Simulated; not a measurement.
# SrHfO3 (I4/mcm) by several functionals

All numbers come from a plane-wave code. The values are computed, non-magnetic, and not measurements.

Structure: SrHfO3 (I4/mcm) from a database structure, at its r2SCAN minimum. It is tetragonal, I4/mcm (No. 140); a = 5.743 Å, c = 8.294 Å in the conventional setting, 13.68 Å³ an atom. Sr has 8 O at 2.61–2.87 Å; Hf has 6 O at 2.07–2.08 Å; O has 2 Hf at 2.08 Å and 2 Sr at 2.61 Å; O has 2 Hf at 2.07 Å and 4 Sr at 2.87 Å.

```cif
data_structure
_symmetry_space_group_name_H-M 'P 1'
_symmetry_Int_Tables_number 1
_cell_length_a 5.8040
_cell_length_b 5.8040
_cell_length_c 5.8040
_cell_angle_alpha 120.700
_cell_angle_beta 120.700
_cell_angle_gamma 88.793
_cell_volume 136.76
loop_
_atom_site_label
_atom_site_type_symbol
_atom_site_fract_x
_atom_site_fract_y
_atom_site_fract_z
_atom_site_occupancy
Sr1 Sr 0.25000 0.75000 0.50000 1
Sr2 Sr 0.75000 0.25000 0.50000 1
Hf1 Hf 0.50000 0.50000 0.00000 1
Hf2 Hf 0.00000 0.00000 0.00000 1
O1 O 0.69585 0.19585 0.89170 1
O2 O 0.19585 0.30415 0.50000 1
O3 O 0.80415 0.69585 0.50000 1
O4 O 0.30415 0.80415 0.10830 1
O5 O 0.75000 0.75000 0.00000 1
O6 O 0.25000 0.25000 0.00000 1
```

Relaxed lattice by functional, symmetry kept:
```csv
functional,k mesh,a (Å),c (Å),volume (Å³/atom)
PBE,6×6×6,5.788,8.350,13.99
r2SCAN,6×6×6,5.743,8.294,13.68
PBEsol,6×6×6,5.714,8.271,13.50
```

Gaps on the r2SCAN cell, each the least over its mesh and the special points:

| level | k mesh | gap (eV) | kind | edges | least direct gap (eV) |
| --- | --- | --- | --- | --- | --- |
| PBE | 6×6×6 | 4.17 | indirect | Γ–X (0.70) → Γ | 4.18 |
| PBE+SOC | 6×6×6 | 4.04 | direct | Γ | 4.04 |
| r2SCAN | 6×6×6 | 4.70 | indirect | Γ–X (0.73) → Γ | 4.73 |
| HSE06 | 4×4×4 | 5.72 | indirect | Γ–X (0.73) → Γ | 5.79 |
| PBE0 | 4×4×4 | 6.48 | indirect | Γ–X (0.73) → Γ | 6.55 |

PBE: smearing of 0.02 eV; the others have fixed occupations.
Wave cutoffs: 420 eV, 500 eV (r2SCAN).
Points off the special ones are mesh points or PBE's searched band edges, reused at the other levels.

With HSE06 the valence top lies at Γ–X (0.73 of the way from Γ) and the conduction bottom at Γ, 5.72 eV higher; the smallest vertical gap, at Γ, is 5.79 eV. Spin-orbit coupling changes the PBE gap by -0.13 eV, to 4.04 eV, and turns it direct.

r2SCAN covers 34 % of the step from PBE to HSE06, while HSE06 needs about 15 times r2SCAN's cost (on a coarser mesh). Spin-orbit coupling moves the least or the direct gap by up to 0.14 eV, so it has to be included where a tenth of an eV counts. Direct and least gap lie within 0.04 eV at some levels, so the kind of gap isn't settled.

On the PBEsol cell (a = 5.714 Å, c = 8.271 Å), with PBEsol: One optical level at Γ is imaginary (79i cm⁻¹, printed negative), so this structure is unstable at this level. ε∞: 4.44 along x and y, 4.58 along z. Born charges, averaged over directions: Sr +2.53, Hf +5.70, O -2.75 e.

Only the levels marked +SOC include spin-orbit coupling.

The meshes of the hybrids are coarse, so their gaps aren't converged to the digits shown.

Cost: 9 timed runs behind this took 19 s to 15 min of wall time each (median 79 s), on 4 threads of Intel Xeon at 2.5 GHz (Skylake/Cascade Lake). Among them: PBE band structure (10 atoms), 19 s; r2SCAN single point (10 atoms), 24 s; PBE relaxation (10 atoms), 72 s; r2SCAN relaxation (10 atoms), 1.9 min; HSE06 single point (10 atoms), 6.6 min; PBEsol phonon run, 15 min. Launch command: `dft run input.yaml --threads 4 --pin off --max-ram 6451MiB --backend cpu --events-out ev --progress --plain --runs-dir out`. This isn't a like-for-like benchmark. The hosts were shared, and the program was a development build.
